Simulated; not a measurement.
Computed with an electronic-structure code, not measured. Plane-wave DFT: an element X is put into a periodic supercell of the crystal below and the atoms relax. X is one of the candidates, and is told by the neutral defect's formation energy over the elements (uncorrected), its moments where the run had spin, and its relaxed neighbours, eight at most.

```
cell
1.0
     6.2271   -1.5416    0.0062
     6.2271    1.5416    0.0062
    -1.3980    0.0000    5.7089
Ga O
4 6
Direct
  0.3415 0.3415 0.6858
  0.6585 0.6585 0.3142
  0.9101 0.9101 0.2053
  0.0899 0.0899 0.7947
  0.5040 0.5040 0.7433
  0.4960 0.4960 0.2567
  0.8263 0.8263 0.4357
  0.1737 0.1737 0.5643
  0.1635 0.1635 0.1092
  0.8365 0.8365 0.8908
```

| quantity | value |
| --- | --- |
| host atoms in supercell | 40 |
| functional | PBE |
| wave cutoff | 420 eV |
| k mesh | 2, 2, 2 |
| k shift | 0.5, 0.5, 0.5 mesh steps |
| gaussian smearing | 0.02 eV |
| start displacement | 0 angstrom |
| electrons started on | no chosen atoms |
| candidate elements | Li, Na, S, Mn, Hf, Pb |
| found formation energy | 3.928 eV |
| found largest move from host sites | 0.33 angstrom |

```
supercell vector  supercell times a (host cell vectors)  supercell times b (host cell vectors)  supercell times c (host cell vectors)
               A                                      0                                     -1                                     -1
               B                                     -2                                      1                                      0
               C                                     -2                                      2                                     -1
```

```tsv
change element	change kind	change place a (host cell vectors)	change place b (host cell vectors)	change place c (host cell vectors)
X	on O	-2.496	1.504	-1.2567
```

| found neighbour element | found neighbour distance (angstrom) |
| --- | --- |
| Ga | 2.167 |
| Ga | 2.171 |
| Ga | 2.218 |
| O | 2.805 |
| O | 2.847 |
| O | 2.87 |
| O | 2.993 |

**Question.** Which element is X?

**Answer.** S.

Caveats: the supercell is small.

Cost: 4 timed runs behind this (inputs of 10 to 40 atoms) took 5.2 s to 1.7 min of wall time each, on 8 threads of Arm Neoverse V1. Of these: PBE single point (40 atoms), 5.2 s; PBE cell relaxation (10 atoms), 41 s; PBE relaxation (40 atoms), 1.7 min. Launch command: `dft run input.yaml --threads 8 --pin off --max-ram 16384MiB --backend cpu --events-out ev --progress --plain --runs-dir out`. The times give a sense of scale, and aren't a controlled comparison. The machines were shared, and the program was a development build.
